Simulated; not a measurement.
# BBr3: field gradients at two levels of theory

Cell: a COD entry.

```cif
data_BBr3
_symmetry_space_group_name_H-M 'P6_3/m'
_symmetry_Int_Tables_number 176
_cell_length_a 6.4304
_cell_length_b 6.4304
_cell_length_c 6.8466
_cell_angle_alpha 90.000
_cell_angle_beta 90.000
_cell_angle_gamma 120.000
loop_
_atom_site_label
_atom_site_type_symbol
_atom_site_symmetry_multiplicity
_atom_site_Wyckoff_symbol
_atom_site_fract_x
_atom_site_fract_y
_atom_site_fract_z
B B 2 c 0.3333 0.6667 0.2500
Br Br 6 h 0.0471 0.3631 0.2500
```

One atom of each set is listed.

First run. Method: Kohn–Sham DFT, PBE, plane waves and PAW, scalar-relativistic, 420 eV cutoff, Γ-centred 6×6×5 k-points, Fermi–Dirac smearing 0.01 eV.

```csv
site,V_zz (10²¹ V/m²),η
B,2.11,0.00
Br,46.2,0.52
```

Second run. The same atoms and settings, except that the functional is r2SCAN and the cutoff is 500 eV.

Q: What does the second run give?

A: 

```
site  V_zz     η  change of V_zz
   B  2.25  0.00           +0.14
  Br  46.5  0.50           +0.35
```

The largest change of V_zz is on Br, from 46.2 to 46.5. In per cent, |V_zz| changes by +7 on B, +1 on Br (all sites that start above 0.5).

Timing: of two timed runs behind this (inputs of 8 atoms), the shorter took 13 s of wall time and the longer 27 s, on one thread of Arm Neoverse V2. Launch command: `dft run input.yaml --threads 1 --pin off --max-ram 3072MiB --backend cpu --events-out ev --progress --plain --runs-dir out`. The hosts were shared, and the program was a development build.
